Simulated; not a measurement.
## ScAu2: enthalpy under pressure, worked through

Level of theory: DFT PBEsol, scalar-relativistic, plane waves, PAW. Run with 420 eV cutoff, 16×16×16 k-mesh, Gaussian smearing of 0.10 eV, no spin polarisation.

Starting point, cell and atoms relaxed:

```yaml
crystal:
  lattice:
    - [-1.75557, 1.75557, 4.34098]
    - [1.75557, -1.75557, 4.34098]
    - [1.75557, 1.75557, -4.34098]
  atoms:
    - { symbol: Sc, position: [0.00000, 0.00000, 0.00000] }
    - { symbol: Au, position: [0.66369, 0.66369, 0.00000] }
    - { symbol: Au, position: [0.33631, 0.33631, 0.00000] }
```

Cell and atoms were relaxed at each target pressure within the start's symmetry (I4/mmm), at zero temperature; other phases can be more stable under pressure. H = E + PV with P the target; E is the free energy at the smearing used, whose derivative the pressure is, per atom and counted from zero pressure.

Spin–orbit coupling is left out, which can shift energies with elements as heavy as these.

| P (GPa) | V (Å³/atom) | E − E0 (meV) | H − H0 (meV) |
| --- | --- | --- | --- |
| 0 | 17.839 | 0.0 | 0.0 |
| 1 | 17.713 | 0.4 | 110.9 |
| 4 | 17.361 | 5.8 | 439.3 |
| 12 | 16.595 | 43.3 | 1286.2 |
| 25 | 15.661 | 148.9 | 2592.6 |

Problem. Thermodynamics gives dH/dP = V along a relaxed path. Integrate V over P by the trapezoid rule and compare with the computed enthalpies.

Solution. With 1 eV/Å³ = 160.22 GPa, each step adds the mean volume times ΔP / 160.22:
```tsv
P (GPa)	∫V dP (meV)	H − H0 (meV)	difference (meV)
1	110.9	110.9	0.0
4	439.3	439.3	0.1
12	1287.1	1286.2	0.9
25	2595.7	2592.6	3.1
```

V(P) curves upward, so the trapezoid rule runs high; integrating a smooth curve through the same points puts that excess at about 2.6 meV at 25 GPa, against the 3.1 meV found.

Problem. At 25 GPa, how much of the enthalpy change is stored energy and how much is the PV term?

Solution. E rises by 149 meV/atom and PV is 25 × 15.661 / 160.22 = 2444 meV/atom, so PV makes 94 % of ΔH. So between rival structures at high pressure a small difference in volume can outweigh the difference in energy: 1 % of this volume is worth 24.4 meV/atom at this pressure.

Problem. What bulk modulus do the lowest pressures give?

Solution. From the pressures that the runs reached, -1.00 GPa (17.972 Å³) and 0.99 GPa (17.713 Å³), B = −ΔP/Δln V = 1.99 / 0.0145 = 138 GPa, a mean over that range.

Run times: 6 of the runs behind this (inputs of 3 atoms) needed 77 s to 2.8 min of wall time each (median 92 s), on one thread (processor not recorded). Among them: PBEsol cell relaxation, 2.8 min. The program was a development build.
